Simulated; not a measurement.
The geometry is COD entry 1538187, unchecked; take it as a test cell. Its inner coordinates are ideal values, not refined ones.

Below is the log of a run of the program.

```
La: projections on atomic orbitals take those of the free atom 1s2 2s2 2p6 3s2 3p6 3d10 4s2 4p6 4d10 4f0 5s2 5p6 5d1 6s2, of charge +0.00 (hamiltonian.pseudopotentials.projection_atoms)
Si: projections on atomic orbitals take those of the free atom 1s2 2s2 2p6 3s2 3p2, of charge +0.00 (hamiltonian.pseudopotentials.projection_atoms)
Ru: projections on atomic orbitals take those of the free atom 1s2 2s2 2p6 3s2 3p6 3d10 4s2 4p6 4d7 5s1, of charge +0.00 (hamiltonian.pseudopotentials.projection_atoms)
LAPW: plane waves up to 8.754 Å⁻¹, error target 5.0e-4 eV per atom; small_component_spin mean_spin; Si in spheres of 1.104 Å, 12 of its electrons in bands, Dirac shells []; Ru in spheres of 1.345 Å, 32 of its electrons in bands, Dirac shells []; La in spheres of 1.345 Å, 29 of its electrons in bands, Dirac shells []
Engine: dft
Pseudopotentials: kind: all_electron
Pseudopotential: La, LAPW, valence charge 29, Koelling and Harmon's equation, gaussian nucleus
Pseudopotential: Si, LAPW, valence charge 12, Koelling and Harmon's equation, gaussian nucleus
Pseudopotential: Ru, LAPW, valence charge 32, Koelling and Harmon's equation, gaussian nucleus
Functional definition: PBE
  parameter kappa = 0.804
  parameter beta = 0.06672455060314922
  exchange = pbe_x(kappa = kappa, mu = beta*pi^2/3)
  correlation = pbe_c(beta = beta)
Crystal: 5 atoms, lattice volume = 88.585 Å³
Basis set: ecut = 291.9671038737347 eV, 989 PW (Γ), FFT grids on a1+a3, a2+a3, a3, exchange–correlation at level 2
Bands: 71, of which v1, the nominal top of the filled ones, is band 59 counted from 1 (58 counted from 0)
Symmetry: 16 space group operations
Space group: I4/mmm (ITA 139), of the structure as read, at distance tolerance 4.5e-5 Å
k-points: 102 of 1000
Non-local potential: La, projectors of the file, none
Non-local potential: Si, projectors of the file, none
Non-local potential: Ru, projectors of the file, none
Initial density: superposition of atomic densities (chi_scale 0.1, normalization cell, long waves kept (reshape's long-wave potential 0.00 eV rms))
Initial wavefunctions: plane waves of lowest kinetic energy (no species holds an atomic orbital)
Functional: x = pbe(κ = 0.804, μ = 0.2195149727645171), c = pbe(β = 0.06672455060314922)
iter 1 solved again at ethr=2.20e-3 eV; its pass at ethr=1.00e-1 eV (dr2=2.57e0 eV) is discarded
SCF iter   1: F=—  HF=-493488.937602 eV  |F-HF|=—  |Δ(HF+E_count)|=         —  Δρ=4.80e-2  dr2=2.58e0  ethr=2.20e-3  ⟨swp⟩=2.0  Hψ=44574  notcnv=0
preconditioner: auto → Kerker (q_TF=auto, 2.858 Å⁻¹)  [metal: Δε(μ)=0.006 eV  Ē_g=8.094 eV  σ=0.030 eV  W_gap=0.05  n_scr=32 (ndim 8)  ℏωp=22.7 eV  f_vac=0.000  D(μ)=3.74/eV (n_scr^D=32)]
SCF iter   2: F=—  HF=-493489.539852 eV  |F-HF|=—  |Δ(HF+E_count)|=   6.02e-1  Δρ=5.02e-2  dr2=7.41e0  ethr=2.20e-3  ⟨swp⟩=3.0  Hψ=22401  notcnv=0
SCF iter   3: F=—  HF=-493487.507881 eV  |F-HF|=—  |Δ(HF+E_count)|=    2.03e0  Δρ=2.02e-2  dr2=1.25e0  ethr=2.20e-3  ⟨swp⟩=2.0  Hψ=20298  notcnv=0
iter 4 solved again at ethr=1.59e-5 eV; its pass at ethr=1.07e-3 eV (dr2=1.86e-2 eV) is discarded
SCF iter   4: F=—  HF=-493487.287871 eV  |F-HF|=—  |Δ(HF+E_count)|=   2.20e-1  Δρ=3.51e-3  dr2=1.85e-2  ethr=1.59e-5  ⟨swp⟩=2.0  Hψ=35811  notcnv=0
SCF iter   5: F=—  HF=-493487.264791 eV  |F-HF|=—  |Δ(HF+E_count)|=         —  Δρ=3.89e-3  dr2=1.63e-2  ethr=1.58e-5  ⟨swp⟩=3.0  Hψ=22661  notcnv=0
the basis was enlarged: its passes take 1.3 MiB over the memory plan, 2 of 2 planned eigensolver slots
SCF iter   6: F=—  HF=-493487.262933 eV  |F-HF|=—  |Δ(HF+E_count)|=   1.86e-3  Δρ=2.24e-3  dr2=6.13e-3  ethr=1.39e-5  ⟨swp⟩=2.0  Hψ=21679  notcnv=0
SCF iter   7: F=—  HF=-493487.259032 eV  |F-HF|=—  |Δ(HF+E_count)|=   3.90e-3  Δρ=9.23e-4  dr2=3.29e-3  ethr=5.24e-6  ⟨swp⟩=2.0  Hψ=21182  notcnv=0
SCF iter   8: F=—  HF=-493487.258461 eV  |F-HF|=—  |Δ(HF+E_count)|=   5.71e-4  Δρ=2.57e-4  dr2=8.77e-5  ethr=2.81e-6  ⟨swp⟩=2.0  Hψ=20735  notcnv=0
SCF iter   9: F=—  HF=-493487.258427 eV  |F-HF|=—  |Δ(HF+E_count)|=   3.40e-5  Δρ=8.16e-5  dr2=8.31e-6  ethr=7.50e-8  ⟨swp⟩=2.2  Hψ=21126  notcnv=0
SCF iter  10: F=—  HF=-493487.258425 eV  |F-HF|=—  |Δ(HF+E_count)|=   1.62e-6  Δρ=2.90e-5  dr2=1.14e-6  ethr=7.11e-9  ⟨swp⟩=2.0  Hψ=21105  notcnv=0
SCF iter  11: F=—  HF=-493487.258425 eV  |F-HF|=—  |Δ(HF+E_count)|=   1.64e-7  Δρ=9.09e-6  dr2=1.18e-7  ethr=9.73e-10  ⟨swp⟩=2.0  Hψ=21105  notcnv=0
SCF iter  12: F=-493487.258425 eV  HF=-493487.258425 eV  |F-HF|=8.56e-9  |Δ(HF+E_count)|=   5.12e-9  Δρ=2.59e-6  dr2=9.49e-9  ethr=1.01e-10  ⟨swp⟩=2.0  Hψ=21105  notcnv=0
SCF 1 converged in 12 iterations: F = -493487.258425 eV  dr2 = 9.49e-9
NSCF: frozen V_eff on 113 k-points
SCF converged after 12 iterations
Free energy (F): -493487.258425 eV
Harris-Foulkes:  -493487.258425 eV  (|F-HF|=8.56e-9)
Internal energy: -493487.249168 eV  (E = F + TS)
E sigma→0 (E₀):  -493487.253797 eV
Entropy (-TS):   -0.009257 eV (-1.851 meV/atom)
Fermi energy:    17.193613 eV
--- Per-component energies (eV) ---
  E_band       = -13954.688284
  E_kinetic    = 519080.958430
  E_xc         = -13973.861902
  E_electrostatic = -998594.345696  (all electrons and nuclei)
  E_smearing   = -0.009257  (= −TS)
  E_closure    = 0.000000  (closes the sum)
  E_atoms      = -493448.957967  (free atoms, spherical and without spin; not in F)
  Σ components = -493487.258425   (vs F -493487.258425, Δ=0.00e0)
  Basis errors (estimates in eV, not in F): energy 1.9e-4 per atom: plane waves 1.6e-4 (9.0e-5 summed), levels above the bands 5.4e-61, relativity 2.1e-8, radial functions 2.3e-5, core shells 3.0e-8; eigenvalues (radial functions only) 6.5e-7; not estimated: angular momenta, meshes, grids; target (lapw.basis_error) 5.0e-4; muffin-tin radii Si 1.104 Å, Ru 1.345 Å, La 1.345 Å
--- Forces (eV/Å), atoms counted from 1 ---
  atom   1  La    -0.00000000     0.00000000     0.00000000
  atom   2  Si     0.00000000    -0.00000000    -1.54897147
  atom   3  Si     0.00000000     0.00000000     1.54897147
  atom   4  Ru     0.00000000     0.00000000     0.00000000
  atom   5  Ru     0.00000000    -0.00000000     0.00000000
  max |Σ_I F_I| component: 8.88e-16 eV/Å
--- Stress (GPa, compression-positive) ---
       -1.461172       0.000000      -0.000000
        0.000000      -1.461172       0.000000
       -0.000000       0.000000      -1.426263
  P = ⅓ Tr σ = -1.4495 GPa (-14.495 kbar)
--- Band table (eV; the first three rows and the last of 102) ---
  k-point 0: bands = ["-425.5640", "-425.5640", "-425.5640", "-425.5640", "-425.5438", "-425.5438", "-251.6429", "-251.6429", "-251.6074", "-251.6074", "-251.6030", "-251.6030", "-251.6030", "-251.6030", "-251.6025", "-251.6025", "-241.4739", "-175.0773", "-175.0773", "-175.0227", "-116.3183", "-116.3175", "-79.0880", "-79.0801", "-79.0350", "-79.0350", "-79.0325", "-72.3770", "-72.3693", "-72.3502", "-72.3502", "-72.3496", "-72.3496", "-54.8258", "-54.7942", "-24.9697", "-24.9697", "-24.7970", "-24.7869", "-24.7869", "-24.7531", "-14.7502", "1.4731", "1.4738", "1.4738", "7.3197", "10.2126", "11.7708", "13.7162", "13.7162", "13.8060", "15.6479", "15.6479", "15.7859", "16.1614", "16.5406", "16.7796", "16.8589", "16.8589", "17.3130", "18.6066", "18.9232", "18.9232", "19.8986", "20.0886", "20.1274", "20.1969", "20.1969", "20.4795", "21.3474", "21.3474"]
  k-point 1: bands = ["-425.5640", "-425.5640", "-425.5640", "-425.5640", "-425.5438", "-425.5438", "-251.6429", "-251.6429", "-251.6074", "-251.6074", "-251.6030", "-251.6030", "-251.6030", "-251.6030", "-251.6025", "-251.6025", "-241.4739", "-175.0773", "-175.0773", "-175.0227", "-116.3183", "-116.3175", "-79.0880", "-79.0801", "-79.0350", "-79.0350", "-79.0325", "-72.3770", "-72.3693", "-72.3502", "-72.3502", "-72.3496", "-72.3496", "-54.8243", "-54.7957", "-24.9722", "-24.9507", "-24.8071", "-24.7948", "-24.7851", "-24.7551", "-14.7463", "1.4219", "1.4473", "1.4789", "7.5251", "10.2587", "11.9535", "13.3510", "13.8326", "14.0445", "15.0845", "15.2002", "16.1411", "16.3164", "16.4628", "16.7316", "16.7357", "16.9285", "17.1956", "18.5304", "18.7432", "19.1228", "19.9313", "20.0891", "20.1385", "20.1526", "20.2008", "20.2457", "21.2920", "21.4735"]
  k-point 2: bands = ["-425.5640", "-425.5640", "-425.5640", "-425.5640", "-425.5438", "-425.5438", "-251.6429", "-251.6429", "-251.6074", "-251.6074", "-251.6030", "-251.6030", "-251.6030", "-251.6030", "-251.6025", "-251.6025", "-241.4739", "-175.0773", "-175.0773", "-175.0227", "-116.3183", "-116.3175", "-79.0880", "-79.0801", "-79.0350", "-79.0350", "-79.0325", "-72.3770", "-72.3693", "-72.3502", "-72.3502", "-72.3496", "-72.3496", "-54.8203", "-54.7996", "-24.9787", "-24.9008", "-24.8598", "-24.7890", "-24.7805", "-24.7604", "-14.7360", "1.3115", "1.3788", "1.4934", "7.9999", "10.3749", "12.2455", "13.0439", "14.1502", "14.2457", "14.3813", "14.7054", "16.0316", "16.1422", "16.3568", "16.4651", "16.4991", "17.1779", "17.2662", "18.2422", "18.9653", "19.4925", "19.9983", "20.0559", "20.1047", "20.1337", "20.1410", "20.1795", "21.4708", "21.8833"]
  k-point 101: bands = ["-425.5640", "-425.5640", "-425.5640", "-425.5640", "-425.5438", "-425.5438", "-251.6429", "-251.6429", "-251.6074", "-251.6074", "-251.6030", "-251.6030", "-251.6030", "-251.6030", "-251.6025", "-251.6025", "-241.4739", "-175.0773", "-175.0773", "-175.0227", "-116.3183", "-116.3175", "-79.0880", "-79.0801", "-79.0350", "-79.0350", "-79.0325", "-72.3769", "-72.3693", "-72.3502", "-72.3502", "-72.3496", "-72.3496", "-54.8258", "-54.7942", "-24.9698", "-24.9698", "-24.7981", "-24.7869", "-24.7869", "-24.7529", "-14.7442", "1.3523", "1.4873", "1.4873", "8.1613", "9.1969", "12.3786", "13.4444", "13.4444", "13.8641", "14.5910", "14.7404", "15.1337", "15.1337", "17.2732", "17.8097", "17.8097", "18.1856", "18.6063", "19.5681", "19.6227", "19.7830", "19.7830", "19.9236", "20.0419", "20.0594", "20.4062", "20.4062", "21.3896", "21.7510"]
--- Löwdin populations: 5 sites ---
  site symbol       q [e]
     0     La     56.7667
     1     Si     14.0485
     2     Si     14.0485
     3     Ru     43.9265
     4     Ru     43.9265
  spilling = 0.001638 (of n_electrons = 173.000000)
```

The cell and starting positions:

```
CELL_PARAMETERS angstrom
-2.10980 2.10980 4.97530
2.10980 -2.10980 4.97530
2.10980 2.10980 -4.97530
ATOMIC_POSITIONS crystal
La 0.00000 0.00000 0.00000
Si 0.37500 0.37500 0.00000
Si 0.62500 0.62500 0.00000
Ru 0.75000 0.25000 0.50000
Ru 0.25000 0.75000 0.50000
```

Parts of the input that the log doesn't repeat:

```yaml
  band_path:
    path:
      - [0.0, 0.0, 0.0]
      - [0.0, 0.0, 0.5]
      - [0.25, 0.25, 0.25]
      - [0.0, 0.5, 0.0]
      - [0.0, 0.0, 0.0]
      - [0.5, 0.5, -0.5]
      - [0.2949556249, 0.7050443751, -0.2949556249]
      - [-0.2949556249, 0.2949556249, 0.2949556249]
      - [0.0, 0.0, 0.0]
    npoints: 14
output:
  forces: true
  stress: true
  eigenvalues: true
  populations: true
  dos: { projected: true, de: 0.2, e_range: [-14, 8] }
```

Write the input that produced this log.


```yaml
crystal:
  lattice:
    - [-2.1098, 2.1098, 4.9753]
    - [2.1098, -2.1098, 4.9753]
    - [2.1098, 2.1098, -4.9753]
  atoms:
    - { symbol: La, position: [0.0, 0.0, 0.0] }
    - { symbol: Si, position: [0.375, 0.375, 0.0] }
    - { symbol: Si, position: [0.625, 0.625, 0.0] }
    - { symbol: Ru, position: [0.75, 0.25, 0.5] }
    - { symbol: Ru, position: [0.25, 0.75, 0.5] }
kpoints:
  mp_grid: { grid: [10, 10, 10] }
  band_path:
    path:
      - [0.0, 0.0, 0.0]
      - [0.0, 0.0, 0.5]
      - [0.25, 0.25, 0.25]
      - [0.0, 0.5, 0.0]
      - [0.0, 0.0, 0.0]
      - [0.5, 0.5, -0.5]
      - [0.2949556249, 0.7050443751, -0.2949556249]
      - [-0.2949556249, 0.2949556249, 0.2949556249]
      - [0.0, 0.0, 0.0]
    npoints: 14
scf:
  occupations: { method: fermi_dirac, width: 0.03 }
hamiltonian:
  xc: pbe
  pseudopotentials: { kind: all_electron, lapw: { basis_error: 0.0005 } }
output:
  forces: true
  stress: true
  eigenvalues: true
  populations: true
  dos: { projected: true, de: 0.2, e_range: [-14, 8] }
```
This is the input that was run; digits and keys that the log doesn't show could differ in an equivalent one.

Run time: the run behind this (5 atoms in its input) took 4.6 min (wall time) on 2 threads of Intel Xeon Platinum 8259CL (Skylake/Cascade Lake), with a peak memory of 1.7 GiB. Launch command: `dft run input.yaml --threads 2 --pin off --max-ram 6144MiB --backend cpu --events-out ev --progress --plain --runs-dir out`. The host was shared with other jobs. The program was a development build.
